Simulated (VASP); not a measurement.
Crystal: AlGaN2.

```
Al Ga N
1.0
     3.14528    0.00000    0.00000
    -1.57264    2.72389    0.00000
     0.00000    0.00000    5.09689
Al Ga N
1 1 2
Direct
  0.00000 0.00000 0.99926
  0.66667 0.33333 0.49717
  0.66667 0.33333 0.11180
  0.00000 0.00000 0.62816
```

The cell comes from a database or a generator and needn't be the stable form of this composition.

```yaml
Program: VASP 6.6.1
Task: relaxation of cell and atoms
Functional: PBE
Potentials_or_basis: VASP PAW PBE potentials, release 64 (Al, Ga_d, N)
Cutoff: 600 eV
k_mesh: 9 × 9 × 6
Occupations: gaussian, width 0.02 eV
Spin: no spin polarisation
```

At the start: pressure 4.8 GPa; volume 10.92 Å³/atom.

**Question.** How do energy, volume and symmetry change on relaxing?

**Answer.** Over 8 steps the energy falls by 4.0 meV/atom and the volume is 11.19 Å³/atom (+2.5 %); space group P3m1 (No. 156, to 0.05 Å).

Step by step:
| step | energy change (eV) | largest force (eV/Å) | pressure (GPa) | volume (Å³) |
| --- | --- | --- | --- | --- |
| 1 | 0.0000 | 0.0376 | 4.80 | 43.67 |
| 2 | -0.0039 | 0.0441 | -3.83 | 45.77 |
| 3 | -0.0161 | 0.0176 | -0.01 | 44.77 |
| 4 | -0.0161 | 0.0172 | 0.10 | 44.75 |
| 5 | -0.0162 | 0.0054 | 0.07 | 44.75 |
| 6 | -0.0162 | 0.0030 | 0.08 | 44.75 |
| 7 | -0.0162 | 0.0013 | -0.06 | 44.78 |
| 8 | -0.0162 | 0.0012 | 0.01 | 44.77 |

Final structure:
```
CELL_PARAMETERS angstrom
3.17089 0.00000 0.00000
-1.58545 2.74607 0.00000
0.00000 0.00000 5.14131
ATOMIC_POSITIONS crystal
Al 0.00000 0.00000 0.99928
Ga 0.66667 0.33333 0.49729
N 0.66667 0.33333 0.11153
N 0.00000 0.00000 0.62830
```

Time and hardware: the PBE cell relaxation behind this (4 atoms in its input) took 2.4 min of wall time on one MPI rank of Intel Xeon 6975P-C (Granite Rapids). Launch command: `mpirun -np 1 vasp_std > vasp.out`. The host was shared with other jobs, which can slow a run.
